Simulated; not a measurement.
## How Fe$_{2}$O$_{3}$ converges under different mixers and occupations

Fe$_{2}$O$_{3}$ is taken as a measured crystal structure (space group R-3c), 10 atoms in the cell. Sizeable forces remain on the atoms, so the positions aren't those of the computed minimum. The computed pressure is over 10 GPa in size, so the cell is far from the computed equilibrium volume. Source: COD entry 5910082; the sample's temperature and pressure aren't taken into account, and it need not be the stable phase.

```
Fe O
1.0
     2.50395    1.44566    4.54890
    -2.50395    1.44566    4.54890
     0.00000   -2.89131    4.54890
Fe O
4 6
Cartesian
  0.0000 0.0000 11.6693
  0.0000 0.0000 8.8008
  0.0000 0.0000 1.9774
  0.0000 0.0000 4.8459
  -0.9815 -1.4457 5.6861
  1.7427 -0.1272 5.6861
  -0.7612 1.5729 5.6861
  0.9815 1.4457 7.9606
  -1.7427 0.1272 7.9606
  0.7612 -1.5729 7.9606
```

Atoms are numbered from 1 in the order listed.

Method: development build ahead of 0.2.0, DFT, PBEsol, PAW, plane waves, scalar-relativistic.

* Plane-wave cutoff: 420 eV
* k-point mesh: 4×4×4 (Γ-centred)
* Occupations: Fermi–Dirac smearing, 0.05 eV
* Valence electrons: 100
* Spin: off

The starting density is a sum of atomic densities corrected by a trained network, so it is already close to self-consistency.

A semilocal functional without U tends to delocalise d and f electrons, and can give a metal where the real compound is an insulator. Spin is off, though the compound may be magnetic.

Command:
```sh
dft run input.yaml --threads 2 --pin off --max-ram 5120MiB --backend cpu --events-out ev --progress --plain --runs-dir out
```

Machine: 2 threads of Arm Neoverse V2, on a shared host.

One run per row. The search for lower states is off throughout, and rows that name a mixer don't switch to direct minimisation unless they say so. “A, then B” is a new run with the settings A changed by B. Counts include iterations that the program adds to test a close or to solve more bands, and some failed runs stop two short of their limit.

```tsv
settings	iteration limit	outcome	wall time (s)	result against the default run
default SCF settings	default	converged in 9 iterations	2.3	reference
Broyden, β 0.7, history 4, no preconditioner	100	converged in 8 iterations	2.6	the same free energy
cutoff 520 eV	default	converged in 9 iterations	2.7	free energy shifted by -4.6 meV/atom, forces change by up to 0.001 eV/Å
Anderson, β 0.8, history 12, no preconditioner	100	converged in 8 iterations	2.5	the same free energy
0 bands beyond the filled ones	100	input refused	0.09	inconsistent input (scf.n_extra_bands, scf.occupations.method): n_bands = 50 leaves no empty band above the 50 bands per channel that the deck's 100 electrons occupy, [...]
0 bands beyond the filled ones, then 12 bands beyond the filled ones	100	converged in 9 iterations	2.3	the same free energy
Anderson, β 1.5, history 8	100	input refused	0.02	invalid value for `scf.mixing.beta`: must be finite and in (0, 1]; got 1.5
Anderson, β 1.5, history 8, then β lowered to 0.375	100	converged in 9 iterations	2.3	the same free energy
MSR1 mixing, preconditioner LDOS	100	converged in 9 iterations	2.3	the same free energy
unknown smearing fermi	default	input refused	0.02	YAML parse error: error: line 25 column 26: unknown occupation method `fermi` (expected fermi_dirac ∣ gaussian ∣ methfessel_paxton ∣ cold ∣ fixed ∣ tetrahedron ∣ [...]
Broyden, β 0.7, history 8, no preconditioner	100	converged in 8 iterations	2.4	the same free energy
Anderson, β 0.8, history 8, no preconditioner	100	converged in 8 iterations	2.5	the same free energy
```

With the default settings (MSR1 mixing, preconditioner LDOS) the run converges, with no gap on the k-mesh. At the default threshold and band count the same state takes 8 iterations at best (“Broyden, β 0.7, history 4, no preconditioner”) and 9 at worst (“MSR1 mixing, preconditioner LDOS”). 3 of 12 runs gave no result.
